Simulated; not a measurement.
A (100) slab of ZrRh (Pm-3m (No. 221)), 8 planes, outer planes Rh (top) and Zr (bottom), with 8 atoms (Zr4Rh4) in a surface cell of A = 10.849 Å², as cut from the bulk:

```yaml
crystal:
  lattice:
    - [3.29376, 0.00000, 0.00000]
    - [0.00000, 3.29376, 0.00000]
    - [0.00000, 0.00000, 26.52816]
  atoms:
    - { symbol: Zr, position: [0.50000, 0.50000, 0.28272] }
    - { symbol: Rh, position: [0.00000, 0.00000, 0.34480] }
    - { symbol: Zr, position: [0.50000, 0.50000, 0.40688] }
    - { symbol: Rh, position: [0.00000, 0.00000, 0.46896] }
    - { symbol: Zr, position: [0.50000, 0.50000, 0.53104] }
    - { symbol: Rh, position: [0.00000, 0.00000, 0.59312] }
    - { symbol: Zr, position: [0.50000, 0.50000, 0.65520] }
    - { symbol: Rh, position: [0.00000, 0.00000, 0.71728] }
```

Theory: DFT PBE, scalar-relativistic, plane waves, PAW. Cutoff 420 eV; k points 11×11×1 on the computed 8-atom cell (Γ-centred); Gaussian smearing, width 0.10 eV; no spin polarisation. The cell repeats along c with a dipole correction in the vacuum.

Against the same 8 atoms in the bulk, the slab as cut lies 3.156 eV higher and the relaxed slab 2.694 eV higher.

Question: Work out the surface energy before and after relaxation.

Answer: The slab has two faces, so γ = (E_slab − N·E_bulk)/(2A), the mean of both. As cut: 3.156/(2 × 10.849) = 0.1455 eV/Å², and 1 eV/Å² = 16.02 J/m², so γ = 2.33 J/m². Relaxed: 2.694/(2 × 10.849) = 0.1242 eV/Å² = 1.99 J/m². Relaxation recovers 15 % of the cost of cutting.

Question: What is the ideal work of this cut, per area?

Answer: Griffith's ideal work is 2γ: 4.66 J/m² if the new faces stay rigid, 3.98 J/m² if they relax. One thickness was run, 8 planes, so γ can still shift with it.

Wall times, where recorded: PBE cell relaxation (2 atoms), 12 s; PBE single point (2 runs, 2 to 8 atoms), 2.3 to 26 s each; PBE relaxation (8 atoms), 3 min. They ran on one thread of Intel Xeon Platinum 8488C (Sapphire Rapids), where recorded. Each time covers all that its run computed. Some hosts were shared, and the program was a development build.
